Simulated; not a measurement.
Runs of the program on Zr2CN. It takes space group R-3m (No. 166, trigonal). The conventional cell has a = 3.290 Å, b = 3.290 Å, c = 16.118 Å, α = 90.00°, β = 90.00°, γ = 120.00°. Zr (site symmetry 3m) has 3 C at 2.32 Å and 3 N at 2.34 Å as nearest neighbours. N (site symmetry -3m) has 6 Zr at 2.34 Å as nearest neighbours. C (site symmetry -3m) is surrounded by 6 Zr at 2.32 Å. The cell comes from a database or a generator and needn't be the stable form of this composition.

```csv
task,level,k mesh,cutoff (eV),points for each segment of the path,atoms under strain,mesh quality,gap on the mesh (eV),pressure (GPa),largest force (eV/Å)
single point,r2SCAN0,5 × 5 × 5,500,-,-,coarse,none,-3.5,0.24
band structure,PBEsol,5 × 5 × 5,420,14,-,coarse,none,-5.9,(a)
single point,PBE0,5 × 5 × 5,420,-,-,coarse,none,-3.9,0.20
band structure,LDA,5 × 5 × 5,420,14,-,coarse,none,-10.4,0.03
elastic constants,PBEsol,8 × 8 × 8,420,-,relaxed,not flagged,none,-6.0,-
band structure,r2SCAN,5 × 5 × 5,500,14,-,coarse,none,-0.2,0.09
density of states,PBEsol,8 × 8 × 8,420,-,-,not flagged,none,-6.0,0.07
band structure,HSE06,5 × 5 × 5,420,4,-,coarse,none,-3.9,(b)
```

Alike in all rows: potentials or basis built-in PAW; no spin polarisation; cell as given; smearing fermi-dirac 0.05 eV.

Q: Estimate the missing entries.

A: (a) 0.02; (b) 0.12.

Caveats: some runs use coarse meshes; the PAW data sets come from PBE, with cores solved anew for the run's functional, which leaves a small shift of forces and pressure; the thresholds are loose for stress (some runs); the cell is more than 3 GPa from zero pressure, which shifts response properties (some runs); elastic constants of metals need much finer meshes, so these are rough (some runs); the density of states is complete only up to the lowest level of the last band computed (some runs).

A k mesh can miss the band edges, and the runs leave out spin-orbit coupling on Zr.

A gap of «none» marks a metal or a gap under the smearing width.

Run times: 8 timed runs behind this (inputs of 4 atoms) took 2.5 s to 7.6 min of wall time each (median 29 s), on 2 threads of AMD EPYC 7R43 (Zen 3) or Intel Xeon 6975P-C (Granite Rapids). Among them: PBEsol band structure, 3.1 s; LDA band structure, 5.6 s; r2SCAN band structure, 7.8 s; PBE0 single point, 65 s; r2SCAN0 single point, 96 s; HSE06 band structure, 7.6 min. Launch command: `dft run input.yaml --threads 2 --pin off --max-ram 5632MiB --backend cpu --events-out ev --progress --plain --runs-dir out`. Each time covers all that its run computed. The hosts were shared, so the times are rough. The program was a development build.
